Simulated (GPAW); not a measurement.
Input of a GPAW 26.7.0 run:

The input run.py:

```python
from ase.io import read
from gpaw import PW
from gpaw.dft import DFT

atoms = read('PrBi.xyz')
atoms.set_initial_magnetic_moments([0.0, 2.0])

dft = DFT(atoms,
          mode=PW(800),
          xc='PBE',
          kpts={'size': (7, 7, 7), 'gamma': True},
          occupations={'name': 'fermi-dirac', 'width': 0.05},
          nbands=28,
          convergence={'density': 1e-05, 'energy': 1e-05},
          maxiter=150,
          txt='gpaw.txt')
print(f'Energy: {dft.calculate_energy():.6f} eV')
print('Forces (eV/A):')
print(dft.calculate_forces().round(4))
print('Stress (eV/A^3):', dft.calculate_stress().round(6))
print('Moments:', dft.magmoms()[1].round(3))
dft.write_gpw_file('gs.gpw')
```

Contents of PrBi.xyz:

```xyz
2
Lattice="4.0104190000 0.0000000000 0.0000000000 0.0000000000 4.0104190000 0.0000000000 0.0000000000 0.0000000000 4.0104190000" Properties=species:S:1:pos:R:3 pbc="T T T"
Bi     0.0000000000      0.0000000000      0.0000000000
Pr     2.0052095000      2.0052095000      2.0052095000
```

Potentials or basis: GPAW PAW data sets (gpaw-data 1.2.1), pw.

Run with:

```sh
$ OMP_NUM_THREADS=1 python run.py
```

(1) What does it give for the pressure?

(2) Estimate the site moments.

(3) Estimate the band gap on the k mesh.

## Answers

(1) -1.2 GPa.

(2) Bi -0.05; Pr +2.15 μB.

(3) none (metal or under the smearing width).

Caveat: one-centre terms of the f shell are cut off; the magnetic or orbital state may not be the lowest; spin-orbit coupling is left out, which moves the levels of the heavy elements; without U or exact exchange the f levels are misplaced, which can close gaps and shift moments and volumes.

Time and hardware: the PBE single point behind this (2 atoms in its input) took 2.1 min of wall time on one thread of Arm Neoverse V2. The host was shared with other jobs.
